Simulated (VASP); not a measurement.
# AlGaN2 (P-4m2) in VASP: further runs

One crystal, AlGaN2, is run at these levels: PBEsol; tasks: single point, relaxation of cell and atoms.

Program: VASP 6.6.1. These are calculated values, not measurements. Logs are shortened: lines on timing, memory, paths and dates and some standing lists are left out, and cuts for length are marked.

**1. The structure**

The structure is tetragonal, space group P-4m2 (No. 115). The conventional cell has a = 3.143 Å, b = 3.143 Å, c = 4.423 Å, α = 90.00°, β = 90.00°, γ = 90.00°. Al (site symmetry -4m2) is surrounded by 4 N at 1.90 Å. Ga (site symmetry -4m2) has 4 N at 1.95 Å as nearest neighbours. N (site symmetry 2mm) has 2 Al at 1.90 Å and 2 Ga at 1.95 Å as nearest neighbours.

The cell comes from a database or a generator and needn't be the stable form of this composition.

**2. Single point, PBEsol**

File INCAR:

```
SYSTEM = AlGaN2
ALGO = Normal ; EDIFF = 1E-7
ENCUT = 520 ; GGA = PS
ISIF = 2 ; ISMEAR = 0
LASPH = .TRUE. ; LCHARG = .FALSE.
LREAL = .FALSE. ; LWAVE = .FALSE.
NBANDS = 21 ; NELM = 100
PREC = Accurate ; SIGMA = 0.02
```

File KPOINTS:

```
k-points
0
G
  8 8 6
  0 0 0
```

File POSCAR:

```
AlGaN2
1.0
    3.1425811716      0.0000000000      0.0000000000
    0.0000000000      3.1425811716      0.0000000000
    0.0000000000      0.0000000000      4.4232051954
Al Ga N
1 1 2
Direct
    0.5000000000      0.5000000000      0.5000000000
    0.0000000000      0.0000000000      0.0000000000
    0.5000000000      0.0000000000      0.7396430021
    0.0000000000      0.5000000000      0.2603569979
```

Potentials or basis: VASP PAW PBE potentials, release 64 (Al, Ga_d, N).

Run with:

```
> cat potpaw_PBE.64/Al/POTCAR potpaw_PBE.64/Ga_d/POTCAR potpaw_PBE.64/N/POTCAR > POTCAR
> mpirun -np 1 vasp_std > vasp.out
```

OUTCAR:

```text
SYSTEM = AlGaN2
   EDIFF = 1E-7
   ENCUT = 520
   GGA = PS
   ISIF = 2
   ISMEAR = 0
   LASPH = .TRUE.
   LREAL = .FALSE.
   NELM = 100
   PREC = Accurate

 ion  position               nearest neighbor table
   1  0.500  0.500  0.500-   3 1.90   4 1.90   3 1.90   4 1.90   2 3.14   2 3.14   2 3.14   2 3.14
                             2 3.14   2 3.14   2 3.14   2 3.14
   2  0.000  0.000  0.000-   3 1.95   4 1.95   4 1.95   3 1.95   1 3.14   1 3.14   1 3.14   1 3.14
                             1 3.14   1 3.14   1 3.14   1 3.14
   3  0.500  0.000  0.740-   1 1.90   1 1.90   2 1.95   2 1.95
   4  0.000  0.500  0.260-   1 1.90   1 1.90   2 1.95   2 1.95

  LATTYP: Found a simple tetragonal cell.
 ALAT       =     3.1425811716
 C/A-ratio  =     1.4075070631

  Lattice vectors:

 A1 = (   3.1425811716,   0.0000000000,   0.0000000000)
 A2 = (   0.0000000000,   3.1425811716,   0.0000000000)
 A3 = (   0.0000000000,   0.0000000000,   4.4232051954)

Analysis of symmetry for initial positions (statically):
=====================================================================
 Subroutine PRICEL returns:
 Original cell was already a primitive cell.

 Routine SETGRP: Setting up the symmetry group for a
 simple tetragonal supercell.

 Subroutine GETGRP returns: Found  8 space group operations
 (whereof  8 operations were pure point group operations)
 out of a pool of 16 trial point group operations.

The static configuration has the point symmetry D_2d.

Analysis of symmetry for dynamics (positions and initial velocities):
=====================================================================
 Subroutine PRICEL returns:
 Original cell was already a primitive cell.

 Routine SETGRP: Setting up the symmetry group for a
 simple tetragonal supercell.

 Subroutine GETGRP returns: Found  8 space group operations
 (whereof  8 operations were pure point group operations)
 out of a pool of 16 trial point group operations.

The dynamic configuration has the point symmetry D_2d.

 Subroutine INISYM returns: Found  8 space group operations
 (whereof  8 operations are pure point group operations),
 and found     1 'primitive' translations

----------------------------------------------------------------------------------------

                                     Primitive cell

  volume of cell :      43.6828

  direct lattice vectors                    reciprocal lattice vectors
     3.142581172  0.000000000  0.000000000     0.318209760  0.000000000  0.000000000
     0.000000000  3.142581172  0.000000000     0.000000000  0.318209760  0.000000000
     0.000000000  0.000000000  4.423205195     0.000000000  0.000000000  0.226080400

  length of vectors
     3.142581172  3.142581172  4.423205195     0.318209760  0.318209760  0.226080400

  position of ions in fractional coordinates (direct lattice)
     0.500000000  0.500000000  0.500000000
     0.000000000  0.000000000  0.000000000
     0.500000000  0.000000000  0.739643002
     0.000000000  0.500000000  0.260356998

  ion indices of the primitive-cell ions
   primitive index   ion index
                 1           1
                 2           2
                 3           3
                 4           4

----------------------------------------------------------------------------------------

 KPOINTS: k-points

Automatic generation of k-mesh.
 Grid dimensions read from file:
 generate k-points for:    8    8    6

 Generating k-lattice:

  Cartesian coordinates                     Fractional coordinates (reciprocal lattice)
     0.039776220  0.000000000  0.000000000     0.125000000  0.000000000  0.000000000
     0.000000000  0.039776220  0.000000000     0.000000000  0.125000000  0.000000000
     0.000000000  0.000000000  0.037680067     0.000000000  0.000000000  0.166666667

  Length of vectors
     0.039776220  0.039776220  0.037680067

  Shift w.r.t. Gamma in fractional coordinates (k-lattice)
     0.000000000  0.000000000  0.000000000

 Subroutine IBZKPT returns following result:
 ===========================================

 Found     60 irreducible k-points:

 Following reciprocal coordinates:
            Coordinates               Weight
  0.000000  0.000000  0.000000      1.000000
  0.125000  0.000000  0.000000      4.000000
  0.250000  0.000000  0.000000      4.000000
  0.375000  0.000000  0.000000      4.000000
  0.500000  0.000000  0.000000      2.000000
  0.125000  0.125000  0.000000      4.000000
[... 16 lines left out ...]
  0.375000  0.125000  0.166667     16.000000
  0.500000  0.125000  0.166667      8.000000
 [... further k-points ...]
   k-points           NKPTS =     60   k-points in BZ     NKDIM =     60   number of bands    NBANDS=     21
   number of dos      NEDOS =    301   number of ions     NIONS =      4
   total plane-waves  NPLWV =  20736
   dimension x,y,z NGX =    24 NGY =   24 NGZ =   36
   dimension x,y,z NGXF=    48 NGYF=   48 NGZF=   72
   ions per type =               1   1   2
   NGX,Y,Z   is equivalent  to a cutoff of  12.70, 12.70, 13.53 a.u.
   NGXF,Y,Z  is equivalent  to a cutoff of  25.39, 25.39, 27.06 a.u.
 SYSTEM =  AlGaN2
   PREC   = accura    normal or accurate (medium, high low for compatibility)
   ISTART =      0    job   : 0-new  1-cont  2-samecut
   ICHARG =      2    charge: 1-file 2-atom 10-const
   ISPIN  =      1    spin polarized calculation?
   LNONCOLLINEAR =      F non collinear calculations
   LSORBIT =      F    spin-orbit coupling
   LASPH  =      T    aspherical Exc in radial PAW
   ENCUT  =  520.0 eV  38.22 Ry    6.18 a.u.   5.84  5.84  8.22*2*pi/ulx,y,z
   NELM   =    100;   NELMIN=  2; NELMDL= -5     # of ELM steps
   EDIFF  = 0.1E-06   stopping-criterion for ELM
[... 8 lines left out ...]
   TEBEG  =    0.0;   TEEND  =   0.0 temperature during run
   PSTRESS=    0.0 pullay stress
   NELECT =      26.0000    total number of electrons
   NUPDOWN=      -1.0000    fix difference up-down
   EMIN   =  10.00;   EMAX   =-10.00  energy-range for DOS
   EFERMI =   0.00;   METHOD = LEGACY
   ISMEAR =     0;   SIGMA  =   0.02  broadening in eV -4-tet -1-fermi 0-gaus
   EFERMI_NEDOS =   21; number of points for ismear=-14 and -15
   IALGO  =     38    algorithm
   IMIX   =      4    mixing-type and parameters
     AMIX     =   0.40;   BMIX     =  1.00
     AMIX_MAG =   1.60;   BMIX_MAG =  1.00
  volume/ion in A,a.u.               =      10.92        73.70
  Fermi-wavevector in a.u.,A,eV,Ry     =   1.377091  2.602324 25.801804  1.896379
  Thomas-Fermi vector in A             =   2.502276
   LORBIT       =      0    0 simple, 1 ext, 2 COOP (PROOUT), +10 PAW based schemes
   GGA     = PS    functional components
   LHFCALC =     F    Hartree Fock is set to
   AEXX    =    0.0000 exact exchange contribution
   IVDW    =     0    specifies the selected vdW correction
   LEPSILON=     F    determine dielectric tensor
   LRPA    =     F    only Hartree local field effects (RPA)
 non-spin polarized calculation
 Gauss-broadening in eV      SIGMA  =   0.02
  energy-cutoff  :      520.00
  volume of cell :       43.68
 maximum number of plane-waves:      1208
 NGX is ok and might be reduce to    24
   NGX = 11   NGY = 11   NGZ = 17

 number of electron      25.9999981 magnetization

 Free energy of the ion-electron system (eV)
  ---------------------------------------------------
  ext. energy  EPLUGINS =         0.00000000
  ---------------------------------------------------
  free energy    TOTEN  =       -28.72777580 eV

  energy without entropy =      -28.72777580  energy(sigma->0) =      -28.72777580

 E-fermi :   5.6514     XC(G=0): -11.5415

 val. band max:        5.5263941460   @ k =   0.0000   0.0000   0.0000
 cond. band min:       8.3205704248   @ k =   0.0000   0.0000   0.0000
 fundamental gap:      2.7941762788
 Fermi energy:         5.6513501347

 k-point     1 :       0.0000    0.0000    0.0000
  band No.  band energies     occupation
      1      -9.9605      2.00000
      2      -8.4962      2.00000
      3      -7.4050      2.00000
      4      -7.4050      2.00000
      5      -7.3580      2.00000
      6      -7.1960      2.00000
[... 13 lines left out ...]
     20      18.1497      0.00000
     21      20.3195      0.00000

 k-point     2 :       0.1250    0.0000    0.0000
  band No.  band energies     occupation
      1      -9.8260      2.00000
      2      -8.4958      2.00000
      3      -7.4140      2.00000
      4      -7.4023      2.00000
      5      -7.3342      2.00000
      6      -7.2074      2.00000
[... 13 lines left out ...]
     20      17.9637      0.00000
     21      19.8884      0.00000

 k-point     3 :       0.2500    0.0000    0.0000
  band No.  band energies     occupation
      1      -9.4668      2.00000
      2      -8.5078      2.00000
      3      -7.4001      2.00000
      4      -7.3959      2.00000
      5      -7.2560      2.00000
      6      -7.2347      2.00000
[... 13 lines left out ...]
     20      17.4287      0.00000
     21      18.8947      0.00000

 k-point     4 :       0.3750    0.0000    0.0000
  band No.  band energies     occupation
      1      -9.0328      2.00000
      2      -8.5576      2.00000
      3      -7.3893      2.00000
      4      -7.3557      2.00000
      5      -7.2618      2.00000
      6      -7.0435      2.00000
[... 13 lines left out ...]
     20      17.3241      0.00000
     21      17.9845      0.00000

 k-point     5 :       0.5000    0.0000    0.0000
  band No.  band energies     occupation
      1      -8.7750      2.00000
      2      -8.6453      2.00000
      3      -7.3865      2.00000
      4      -7.3351      2.00000
      5      -7.2730      2.00000
      6      -6.7174      2.00000
[... 13 lines left out ...]
     20      17.4475      0.00000
     21      17.4635      0.00000
[... 382 lines left out ...]
     20      17.3144      0.00000
     21      18.8897      0.00000

 k-point    22 :       0.2500    0.1250    0.1667
  band No.  band energies     occupation
      1      -9.2761      2.00000
      2      -8.5146      2.00000
      3      -7.4174      2.00000
      4      -7.3477      2.00000
      5      -7.2623      2.00000
      6      -7.2083      2.00000
[... 13 lines left out ...]
     20      17.5329      0.00000
     21      18.1935      0.00000

 k-point    23 :       0.3750    0.1250    0.1667
  band No.  band energies     occupation
      1      -8.9211      2.00000
      2      -8.5391      2.00000
      3      -7.3995      2.00000
      4      -7.3129      2.00000
      5      -7.2827      2.00000
      6      -6.9563      2.00000
[... 13 lines left out ...]
     20      17.5716      0.00000
     21      17.8434      0.00000

 k-point    24 :       0.5000    0.1250    0.1667
  band No.  band energies     occupation
      1      -8.7393      2.00000
      2      -8.5847      2.00000
      3      -7.3930      2.00000
      4      -7.2982      2.00000
      5      -7.2951      2.00000
      6      -6.6291      2.00000
[... 13 lines left out ...]
     20      17.6198      0.00000
     21      17.6258      0.00000

 [... further k-points ...]
[... 5 lines left out ...]
  --------------------------------------------------------------------------------------
  -------------------------------------------------------------------------------------
  Total       -0.0307152     -0.0307152     -0.0299291      0.0000000      0.0000000      0.0000000
  in kB       -1.1265584     -1.1265584     -1.0977282      0.0000000      0.0000000      0.0000000
  external PRESSURE =      -1.1169483 kB  Pullay stress =       0.0000000 kB

 VOLUME and BASIS-vectors are now :
 -----------------------------------------------------------------------------
  energy-cutoff  :      520.00
  volume of cell :       43.68
      direct lattice vectors                 reciprocal lattice vectors
     3.142581172  0.000000000  0.000000000     0.318209760  0.000000000  0.000000000
     0.000000000  3.142581172  0.000000000     0.000000000  0.318209760  0.000000000
     0.000000000  0.000000000  4.423205195     0.000000000  0.000000000  0.226080400

 POSITION                                       TOTAL-FORCE (eV/Angst)
 -----------------------------------------------------------------------------------
      1.57129      1.57129      2.21160         0.000000      0.000000      0.000000
      0.00000      0.00000      0.00000         0.000000     -0.000000      0.000000
      1.57129      0.00000      3.27159        -0.000000      0.000000      0.010762
      0.00000      1.57129      1.15161         0.000000      0.000000     -0.010762
 -----------------------------------------------------------------------------------
    total drift:                                0.000000      0.000000     -0.000000

  FREE ENERGIE OF THE ION-ELECTRON SYSTEM (eV)
  ---------------------------------------------------
  free  energy   TOTEN  =       -28.7277758033 eV

  energy  without entropy=      -28.7277758033  energy(sigma->0) =      -28.72777580
```

Run time: 24 s. Hardware: 1 thread of Intel Xeon Platinum 8375C at 2.90GHz (Ice Lake), shared host; peak memory 0.19 GiB.

Results:

| Item | Value |
| --- | --- |
| Free energy | -28.7278 eV |
| Pressure | -0.1 GPa |
| Largest force | 0.011 eV/Å |
| Band gap on the k mesh | 2.79 eV, direct |

Forces in eV/Å, atoms in the order of the input:
```
Al   0.000  0.000  0.000
Ga   0.000  0.000  0.000
N    0.000  0.000  0.011
N    0.000  0.000 -0.011
```

Caveat: the PAW data sets were made with another functional, which shifts forces and pressure a little. A k mesh can miss the band edges.

(Part 1 of 2 ends here.)
